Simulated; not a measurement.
**Calculated with an electronic-structure code: Ti$_{2}$CuS$_{4}$, relaxation**

Input:

```yaml
crystal:
  lattice:
    - [0.0, 4.96297475, 4.96297475]
    - [4.96297475, 0.0, 4.96297475]
    - [4.96297475, 4.96297475, 0.0]
  atoms:
    - { symbol: Cu, position: [0.125, 0.125, 0.125] }
    - { symbol: Cu, position: [0.875, 0.875, 0.875] }
    - { symbol: Ti, position: [0.5, 0.5, 0.5] }
    - { symbol: Ti, position: [0.0, 0.5, 0.5] }
    - { symbol: Ti, position: [0.5, 0.5, 0.0] }
    - { symbol: Ti, position: [0.5, 0.0, 0.5] }
    - { symbol: S, position: [0.25525, 0.25525, 0.25525] }
    - { symbol: S, position: [0.26575, 0.74475, 0.74475] }
    - { symbol: S, position: [0.25525, 0.25525, 0.73425] }
    - { symbol: S, position: [0.74475, 0.26575, 0.74475] }
    - { symbol: S, position: [0.73425, 0.25525, 0.25525] }
    - { symbol: S, position: [0.74475, 0.74475, 0.74475] }
    - { symbol: S, position: [0.25525, 0.73425, 0.25525] }
    - { symbol: S, position: [0.74475, 0.74475, 0.26575] }
kpoints:
  mp_grid: { grid: [4, 4, 4], shift: [0, 0, 0] }
magnetization:
  spin_polarized: true
scf:
  occupations: { method: fermi_dirac }
  lower_state_search: "off"
hamiltonian:
  pseudopotentials: { kind: paw }
  xc: pbe
basis:
  ecutwfc: 420
  fft_grid_basis: typed
relax:
  max_steps: 40
  cell: { p_target: 0.0 }
  f_tol: 0.03
output:
  forces: true
  stress: true
  eigenvalues: true
  bader: true
  populations: true
  elf: true
  write_potential: true
  volumetric_format: npy
  dos:
    e_range: [-12, 8]
    de: 0.05
    projected: { site_lists: { Cu: [Cu], S: [S], Ti: [Ti] } }
checkpoint:
  read: saved_state
```

Launch command:

```bash
dft run input.yaml --threads 2 --pin off --max-ram 4096MiB --backend cpu --events-out ev --progress --plain --runs-dir out
```

Origin of the cell: a database entry, scaled a little.

The smearing width isn't typed, so it takes its default of 0.1 eV.

The saved state is a converged single point of the same cell.

Steps («new basis» is an SCF on plane waves selected anew at the same cell):

```tsv
step	ΔF (meV/atom)	max force component (eV/Å)	P (GPa)	volume (Å³)	SCF iterations	step was
1	0.0	0.151	3.24	244.49	8	accepted
2	-5.1	0.045	0.33	250.39	8	accepted
3	-5.3	0.011	0.06	251.34	8	accepted
4	-5.3	0.000	0.00	251.56	8	accepted
5	-5.4	0.000	0.00	251.56	8	new basis
```

Before:

Space group Fd-3m (No. 227); the run's cell has a = 7.019 Å, b = 7.019 Å, c = 7.019 Å, α = 60.00°, β = 60.00°, γ = 60.00°. Shortest distances: Cu–S 2.24 Å, S–Ti 2.43 Å, S–S 3.36 Å, Ti–Ti 3.51 Å.

The relaxed structure.

Space group Fd-3m (No. 227); the run's cell has a = 7.086 Å, b = 7.086 Å, c = 7.086 Å, α = 60.00°, β = 60.00°, γ = 60.00°. Shortest distances: Cu–S 2.25 Å, S–Ti 2.46 Å, S–S 3.40 Å, Ti–Ti 3.54 Å.

```xyz
14
Lattice="0.0000 5.0104 5.0104 5.0104 0.0000 5.0104 5.0104 5.0104 0.0000" Properties=species:S:1:pos:R:3 pbc="T T T"
Cu    1.2526    1.2526    1.2526
Cu    8.7681    8.7681    8.7681
Ti    5.0104    5.0104    5.0104
Ti    5.0104    2.5052    2.5052
Ti    2.5052    2.5052    5.0104
Ti    2.5052    5.0104    2.5052
S     2.5543    2.5543    2.5543
S     7.4664    5.0595    5.0595
S     4.9612    4.9612    2.5543
S     5.0595    7.4664    5.0595
S     2.5543    4.9612    4.9612
S     7.4664    7.4664    7.4664
S     4.9612    2.5543    4.9612
S     5.0595    5.0595    7.4664
```

| Item | Value |
| --- | --- |
| Free energy lowered by | 5.4 meV/atom |
| Volume change | 2.89 % |
| Final pressure | 0.00 GPa |
| Relaxation steps listed | 5 |
| Formation energy (elements under the same functional, gases as molecules, uncorrected) | -1.176 eV/atom |

Caveats: no moments, though an odd count or open d shells may carry them; spin is on but no moment was typed; the relaxation held the start's symmetry, so the end may be a saddle point.

Time: 69 s on 2 threads of Intel(R) Xeon(R) 6975P-C (Granite Rapids) (shared host), peak memory 0.9 GiB, from a saved density.
